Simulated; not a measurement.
# How much do the gradients of BAs with Fe replacing B depend on the method?

Cell: a supercell of BAs (zinc blende type, F-43m) built from a COD entry, with the ions relaxed around the defect (PBE).

Space group F-43m (No. 216); a = 14.3310 Å.

| site | Wyckoff | site symmetry | x | y | z |
| --- | --- | --- | --- | --- | --- |
| Fe | 4a | -43m | 0.0000 | 0.0000 | 0.0000 |
| B2 | 48h | ..m | 0.1677 | 0.0003 | 0.1677 |
| B5 | 16e | .3m | 0.3334 | 0.8334 | 0.1666 |
| B9 | 16e | .3m | 0.6665 | 0.6665 | 0.3335 |
| B15 | 24f | 2.mm | 0.5000 | 0.6667 | 0.5000 |
| As28 | 16e | .3m | 0.0885 | 0.9115 | 0.0885 |
| As29 | 24g | 2.mm | 0.2500 | 0.9165 | 0.2500 |
| As33 | 48h | ..m | 0.5832 | 0.7500 | 0.4168 |
| As41 | 16e | .3m | 0.4167 | 0.5833 | 0.4167 |
| As54 | 4c | -43m | 0.7500 | 0.2500 | 0.7500 |

One atom of each set is listed; the run and its k-mesh use a cell of 54 atoms with edges of 10.13, 10.13, 10.13 Å.

First run. All values are calculated (DFT, PBE, plane waves and PAW, scalar-relativistic, collinear spin, 420 eV cutoff, Γ-centred 2×2×2 k-points, Fermi–Dirac smearing 0.01 eV), not measured. Start moments as typed (μB): 5 on each Fe, none on the rest. The program fits them to the shells of the files, so those used differ somewhat.

```csv
site,V_zz (10²¹ V/m²),η,m (μB)
Fe,0.00,–,0.71
B2,0.054,0.16,0.00
As28,-6.82,0.00,-0.01
As29,-0.92,0.87,0.00
As33,0.53,0.46,0.00
As41,0.19,0.00,0.00
```

Second run. The same atoms and settings, except that a Hubbard term is added (U = 4.0 eV on Fe d).

(1) What does the second run give?

Answers

(1) 

```
site   V_zz     η  change of V_zz  m (μB)
  Fe   0.00     –            0.00    2.45
  B2  0.080  0.48           +0.03    0.01
As28  -8.84  0.00           -2.02    0.01
As29  -1.08  0.61           -0.16    0.00
As33   0.53  0.71            0.00    0.00
As41   0.16  0.00           -0.03    0.00
```

The largest change of V_zz is on As28, from -6.82 to -8.84. In per cent, |V_zz| changes by +30 on As (all sites that start above 2). Where |V_zz| stays above 0.1, η moves most on As33, from 0.46 to 0.71. Other sites with |V_zz| of 0.02 or less aren't listed. The absolute magnetisation of the cell goes from 1.1 to 3.4 μB. Isomer shifts (Fe against α-Fe, from the density at the nucleus and a line fitted to measured compounds for each functional; the lines scatter by about 0.1 mm/s, so smaller changes between functionals mean little): Fe -0.19 → -0.14 mm/s.

The defect repeats with the cell of 54 atoms, so it feels its images: sites between two images don't show the values beside a lone defect, and zeros or small values of η there can come from the images' arrangement. The relaxation keeps the site symmetry -43m of the start, so the impurity can't leave its site; a distortion that would localise the partly filled state isn't explored. The defect cell has no gap above 0.1 eV on its mesh, so the values can hang on the smearing and the k-mesh.
For the first run: The run lost most of its start moments on Fe; a state with other moments may lie lower.
For the second run: The program didn't check the stability of this electronic state in full, so a lower one may lie near. The cell keeps the host's lattice, and with the defect in it the PBE+U pressure is 6 GPa.

Timing: of two timed runs behind this (inputs of 54 atoms), the shorter needed 2.8 min of wall time and the longer 8.8 min, on 4 threads of Arm Neoverse V2. Launch command: `dft run input.yaml --threads 4 --pin off --max-ram 10240MiB --backend cpu --events-out ev --progress --plain --runs-dir out`. The machines were shared with other jobs. The program was a development build.
